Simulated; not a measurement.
## SnO₂: field gradients at two levels of theory

Cell: a computed structure from the Materials Project (it need not be an observed phase), taken as it stands.

```cif
data_structure
_symmetry_space_group_name_H-M 'P 1'
_symmetry_Int_Tables_number 1
_cell_length_a 5.8197
_cell_length_b 5.8197
_cell_length_c 5.8197
_cell_angle_alpha 112.130
_cell_angle_beta 108.153
_cell_angle_gamma 108.164
_cell_volume 151.49
loop_
_atom_site_label
_atom_site_type_symbol
_atom_site_fract_x
_atom_site_fract_y
_atom_site_fract_z
_atom_site_occupancy
Sn1 Sn 0.99640 0.24640 0.75000 1
Sn2 Sn 0.00360 0.75360 0.25000 1
Sn3 Sn 0.50000 0.50000 0.50000 1
Sn4 Sn 0.50000 0.00000 0.00000 1
O5 O 0.19350 0.19623 0.50272 1
O6 O 0.69756 0.75406 0.94351 1
O7 O 0.19350 0.69078 0.99728 1
O8 O 0.31056 0.75406 0.55649 1
O9 O 0.68944 0.24594 0.44350 1
O10 O 0.30244 0.24594 0.05649 1
O11 O 0.80650 0.30922 0.00272 1
O12 O 0.80650 0.80377 0.49728 1
```

Atoms are numbered from 1 in the order listed; like atoms form one site, named after its first atom.

First run. Method: Kohn–Sham DFT, PBE, plane waves and PAW, scalar-relativistic, 420 eV cutoff, Γ-centred 5×5×5 k-points, Fermi–Dirac smearing 0.02 eV.

```tsv
site	atom	V_zz (10²¹ V/m²)	η
Sn1	1	5.03	0.97
Sn3	3	5.01	0.97
O	5	-11.31	0.13
```

Second run. The same atoms and settings, except that the functional is r2SCAN and the cutoff is 500 eV.

Question: Given the first result, estimate the second.

Answer: 

```tsv
site	atom	V_zz	η	change of V_zz
Sn1	1	4.98	0.96	-0.05
Sn3	3	4.96	0.96	-0.05
O	5	-11.05	0.11	+0.26
```

The largest change of V_zz is on O, from -11.31 to -11.05. In per cent, |V_zz| changes by -1 on Sn, -2 on O (all sites that start above 0.5). Isomer shifts (Sn against SnO₂, from the density at the nucleus and a line fitted to measured compounds for each functional; the lines scatter by about 0.1 mm/s, so smaller changes between functionals mean little): Sn1 0.07 → 0.06 mm/s; Sn3 0.07 → 0.06 mm/s.

For the first run: Without spin–orbit coupling (the program notes it for Sn) the gradients can shift by some per cent, and by up to a factor of two, as the program warns.
For the second run: At this cell the r2SCAN pressure is -8 GPa, so with r2SCAN the cell would shrink if it were relaxed. The entry's cell may itself be off. Without spin–orbit coupling (the program notes it for Sn) the gradients can shift by some per cent, and by up to a factor of two, as the program warns. With these PAW files V_zz is typically within 2 to 3 % of all-electron values, but misses above 10 % occur on Sn.

Time and hardware: of two timed runs behind this (inputs of 12 atoms), the shorter took 21 s of wall time and the longer 40 s, on one thread of Arm Neoverse V2. Launch command: `dft run input.yaml --threads 1 --pin off --max-ram 2560MiB --backend cpu --events-out ev --progress --plain --runs-dir out`. The hosts were shared with other jobs. The program was a development build.
